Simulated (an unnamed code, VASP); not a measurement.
## CsH in VASP and in the unnamed code

```
CELL_PARAMETERS angstrom
3.81841 0.00000 0.00000
0.00000 3.81841 0.00000
0.00000 0.00000 3.81841
ATOMIC_POSITIONS crystal
Cs 0.00000 0.00000 0.00000
H 0.50000 0.50000 0.50000
```

Alike in both runs: task electric field gradients; functional PBEsol; k mesh 8 × 8 × 8; occupations fermi-dirac, width 0.01 eV; no spin polarisation.

|  | VASP | unnamed code |
| --- | --- | --- |
| version | VASP 6.6.1 | unnamed code |
| potentials or method | VASP PAW PBE potentials, release 64 (Cs_sv, H) | PAW with the unnamed code's default frozen-core files, scalar-relativistic |
| plane-wave cutoff (eV) | 520 | 420 |
| valence electrons in the cell | 10 | 10 |

The unnamed code gave:

| Quantity | Value |
| --- | --- |
| gap on the k mesh at the Fermi level (eV) | 2.45 |
| pressure (GPa) | -0.9 |
| Vzz of the field gradient on the site that differs most (V/Å²) | 0.0 |

What did VASP give for the same quantities?

gap on the k mesh at the Fermi level (eV): 2.42; pressure (GPa): -0.9; Vzz of the field gradient on the site that differs most (V/Å²): 0.0.

The unnamed code warned: «gradients_without_spin_orbit».

Caveats: the PAW data sets were made with another functional, which shifts forces and pressure a little (VASP); spin-orbit coupling is left out, which moves the levels of the heavy elements. A k mesh can miss the band edges.

Cost of the runs:

- unnamed code: 3.6 s of wall time on 1 thread of an Arm Neoverse V1, started by `dft run input.yaml --threads 1 --pin off --max-ram 2048MiB --backend cpu --events-out ev --progress --plain --runs-dir out`.

Each time is that of a single run on a shared host, so it is rough. A time includes anything else that the run computed. The unnamed code was a development build. These times show the scale of the cost.
